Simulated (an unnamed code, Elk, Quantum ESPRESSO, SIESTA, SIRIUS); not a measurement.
# One calculation of LiH, 5 ways

```
CELL_PARAMETERS angstrom
0.00000 2.03675 2.03675
2.03675 0.00000 2.03675
2.03675 2.03675 0.00000
ATOMIC_POSITIONS crystal
Li 0.00000 0.00000 0.00000
H 0.50000 0.50000 0.50000
```

Alike in all runs: task band structure; functional PBE; k mesh 11 × 11 × 11; occupations fermi-dirac, width 0.05 eV; no spin polarisation; no spin-orbit coupling. Pressure is positive in compression and, in plane waves, holds the error of the finite cutoff. Gaps are the smaller of the mesh's and the band path's.

| program and potentials | plane-wave cutoff (eV) | notes | band gap (eV) | pressure (GPa) |
| --- | --- | --- | --- | --- |
| Quantum ESPRESSO, SSSP 1.3 efficiency PBE | 816 | - | 3.02 | -1.65 |
| SIESTA, files PseudoDojo sr-pbe-0.4.1-standard, DZP (energy shift 0.003 Ry; two zetas on semicore shells) | - | atomic basis | 3.03 | -1.68 |
| Elk, all-electron APW+lo | - | - | 3.02 | - |
| SIRIUS, all-electron FP-LAPW, apw+lo standard | - | - | 3.04 | - |
| unnamed code, all-electron LAPW, scalar-relativistic | - | - | ? | ? |

Q: Estimate from the other rows what the run with the unnamed code, all-electron LAPW, scalar-relativistic gave.

A: Band gap 3.02 eV; pressure -1.66 GPa. The other rows, which needn't bracket it: band gap 3.02 to 3.04; pressure -1.68 to -1.65.

Run times: PBE band structure in the unnamed code, 2.6 s on one thread. The hosts were shared, and the unnamed code was a development build. The version of Quantum ESPRESSO was 7.5.
